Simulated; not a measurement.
**BaO (P6_3/mmc) under strain**

A 4-atom cell of BaO (P6_3/mmc) from a materials database, relaxed with r2SCAN in a PAW code. It is hexagonal, P6_3/mmc (No. 194); a = 3.787 Å, c = 6.617 Å in the conventional setting, 20.54 Å³ an atom. Around Ba lie 6 O at 2.74 Å; around O lie 6 Ba at 2.74 Å.

The axes x, y and z are those of this cell:
```yaml
crystal:
  lattice:
    - [3.78676, 0.00000, 0.00000]
    - [-1.89338, 3.27943, 0.00000]
    - [0.00000, 0.00000, 6.61673]
  atoms:
    - { symbol: Ba, position: [0.33333, 0.66667, 0.25000] }
    - { symbol: Ba, position: [0.66667, 0.33333, 0.75000] }
    - { symbol: O, position: [0.00000, 0.00000, 0.50000] }
    - { symbol: O, position: [0.00000, 0.00000, 0.00000] }
```

Unstrained: The PBE gap is indirect, 2.530 eV (Γ to M), below the direct gap of 2.559 eV at M. The r2SCAN gap is indirect, 2.897 eV (Γ to M), below the direct gap of 2.925 eV at M. With HSE06 the valence top lies at Γ and the conduction bottom at M, 3.806 eV higher; the smallest vertical gap, at M, is 3.844 eV. Meshes: PBE 12×12×4, r2SCAN 12×12×4, HSE06 6×6×4. Strains are changes of length per length. After each strain the atoms were relaxed again with r2SCAN within the symmetry that the strain leaves, so tilts or polar shifts that break it weren't tested; points keep the names that they have in the unstrained zone. Spin-unpolarised throughout; all numbers are computed.

Changes of the least gap in eV (an overlap counts as a negative gap):
```json
{"strain": "uniaxial -1.35 % along y", "volume change (%)": "-1.4", "space group": "Cmcm", "PBE": "+0.010", "r2SCAN": "+0.015", "HSE06": "+0.011", "energy rise, r2SCAN (meV/atom)": "1.4"}
{"strain": "uniaxial -5.99 % along z", "volume change (%)": "-6.0", "space group": "P6_3/mmc", "PBE": "-0.108", "r2SCAN": "-0.114", "HSE06": "-0.098", "energy rise, r2SCAN (meV/atom)": "41.0"}
{"strain": "isotropic +1.75 % on every length", "volume change (%)": "+5.3", "space group": "P6_3/mmc", "PBE": "-0.028", "r2SCAN": "-0.037", "HSE06": "-0.039", "energy rise, r2SCAN (meV/atom)": "12.4"}
{"strain": "isotropic -1.82 % on every length", "volume change (%)": "-5.4", "space group": "P6_3/mmc", "PBE": "-0.016", "r2SCAN": "-0.008", "HSE06": "+0.002", "energy rise, r2SCAN (meV/atom)": "15.2"}
```

Uniaxial -1.35 % along y, other directions held. HSE06: the gap goes from 3.806 to 3.817 eV (+0.011 eV). Stress change with r2SCAN, compression positive: xx +0.92, yy +1.59, zz +0.50 GPa.

Uniaxial -5.99 % along z, other directions held. HSE06: the gap goes from 3.806 to 3.708 eV (-0.098 eV). Stress change with r2SCAN, compression positive: xx +2.80, yy +2.80, zz +10.88 GPa.

Isotropic +1.75 % on every length. HSE06: the gap goes from 3.806 to 3.767 eV (-0.039 eV). Stress change with r2SCAN, compression positive: xx -3.32, yy -3.32, zz -3.76 GPa. For HSE06, dE_g/d ln V = -0.7 eV over this step.

Isotropic -1.82 % on every length. HSE06: the gap goes from 3.806 to 3.808 eV (+0.002 eV); the edges move from Γ → M to H → M. Stress change with r2SCAN, compression positive: xx +4.48, yy +4.48, zz +4.99 GPa.

The runs are scalar-relativistic, without spin-orbit coupling.

The meshes of the hybrids are coarse, so their gaps aren't converged to the digits shown.

Wall time of the runs with 4 atoms in the input: PBE single point (5 runs), 1.4 to 3 s each; r2SCAN single point (5 runs), 3.1 to 6 s each; HSE06 single point (5 runs), 57 to 76 s each. They ran on 4 threads of Intel Xeon Platinum 8488C (Sapphire Rapids). Launch command: `dft run input.yaml --threads 4 --pin off --max-ram 4608MiB --backend cpu --events-out ev --progress --plain --runs-dir out`. Each time covers all that its run computed. The hosts were shared, and the program was a development build.
